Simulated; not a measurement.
**CrAgO₂ (R-3m): U from its effects**

```
CELL_PARAMETERS angstrom
1.49250 0.86170 6.17000
-1.49250 0.86170 6.17000
0.00000 -1.72339 6.17000
ATOMIC_POSITIONS crystal
Cr 0.50000 0.50000 0.50000
Ag 0.00000 0.00000 0.00000
O 0.11190 0.11190 0.11190
O 0.88810 0.88810 0.88810
```

The source of the geometry is a structure as deposited in COD; atoms and cell stay fixed.

Functional, mesh and filling: PBE, 11×11×11 k mesh, Fermi–Dirac smearing of 0.03 eV. PAW means the program on its default frozen-core files. Site moments are integrated in spheres about the atoms. Start moments (μB): Cr1 3.

Dudarev's effective U acts on Cr d (Löwdin-orthogonalised free-atom orbitals, fully localised double counting); a gap of 0 means a metal on this mesh, and without U the shell is counted on the orbitals of the PAW file, which can offset it. Some of the runs:

```
U (eV)  largest site moment (μB)  gap (eV)  Cr d electrons  pressure (GPa)
     0                      2.40      0.61            4.42             4.2
     3                      2.48      1.57            4.34             6.4
```

Task: Another run of the series gave largest site moment (μB) = 2.56, gap (eV) = 1.99, Cr d electrons = 4.23, pressure (GPa) = 9.3. Which U did it use?
A. 4.5
B. 1.5
C. 7

Result: C. U (eV) = 7.

The whole series:

```csv
U (eV),largest site moment (μB),gap (eV),Cr d electrons,pressure (GPa)
0,2.40,0.61,4.42,4.2
1.5,2.44,1.17,4.38,5.3
3,2.48,1.57,4.34,6.4
4.5,2.51,1.81,4.30,7.5
7,2.56,1.99,4.23,9.3
```

None of this fixes the real material's magnetic order: only patterns that fit the cell were computed, at zero temperature, with a functional that can overstate moments.

Time and hardware: 5 timed runs behind this (inputs of 4 atoms) took 12 to 32 s of wall time each (median 16 s), on 2 threads of AMD EPYC 7R43 (Zen 3). Launch command: `dft run input.yaml --threads 2 --pin off --max-ram 6144MiB --backend cpu --events-out ev --progress --plain --runs-dir out`. The hosts were shared, and the program was a development build.
